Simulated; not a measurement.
A run on Ga$_{2}$AsP that went wrong

The input below was meant for crystalline Ga$_{2}$AsP, with PBE, plane waves and PAW.

```yaml
crystal:
  lattice:
    - [1.965109438, 1.134556463, 6.4172648725]
    - [-1.965109438, 1.134556463, 6.4172648725]
    - [0.0, -2.2691129261, 6.4172648725]
  atoms:
    - { symbol: Ga, position: [0.9975557, 0.9975557, 0.9975557] }
    - { symbol: Ga, position: [0.50249104, 0.50249104, 0.50249104] }
    - { symbol: P, position: [0.62501978, 0.62501978, 0.62501978] }
    - { symbol: As, position: [0.12493347, 0.12493347, 0.12493347] }
basis:
  ecutwfc: 420
kpoints:
  mp_grid: { grid: [12, 12, 12] }
hamiltonian:
  xc: pbe
scf:
  occupations: { method: gaussian, width: 0.02 }
  smearing: 0.1
output:
  forces: true
  stress: true
  eigenvalues: true
```

Command:

```bash
dft run input.yaml --threads 1 --pin off --max-ram 2560MiB --backend cpu --events-out ev --progress --plain --runs-dir out
```

From the log:

```text
Error: YAML parse error: error: line 19 column 3: unknown field `smearing`, expected one of max_iter, algorithm, n_extra_bands, self_checks, convergence, lower_state_search, omitted_lower_state_checks, lower_solution_reach, mixing, occupations, eigensolver, initial_density, exx
  --> <input>:19:3
   |
17 | scf:
18 |   occupations: { method: gaussian, width: 0.02 }
19 |   smearing: 0.1
   |   ^ unknown field `smearing`, expected one of max_iter, algorithm, n_extra_bands, self_checks, convergence, lower_state_search, omitted_lower_state_checks, lower_solution_reach, mixing, occupations, eigensolver, initial_density, exx
20 | output:
21 |   forces: true
   |
```

Problem. What is wrong, and how is it cured?

Solution. The fault is a key that the program doesn't know. The parser takes only the keys that it knows. The cure is the key removed, its setting being given under the right name.

Mended input, as a difference:

```diff
 scf:
-  smearing: 0.1
```

With the mended input the run converges and gives a pressure of 2.66 GPa, a largest force of 0.038 eV/Å, a gap on the mesh of 1.00 eV.

The mended run took 69 s on 1 thread of Arm Neoverse V2, with other jobs on the host, peak memory 0.58 GiB.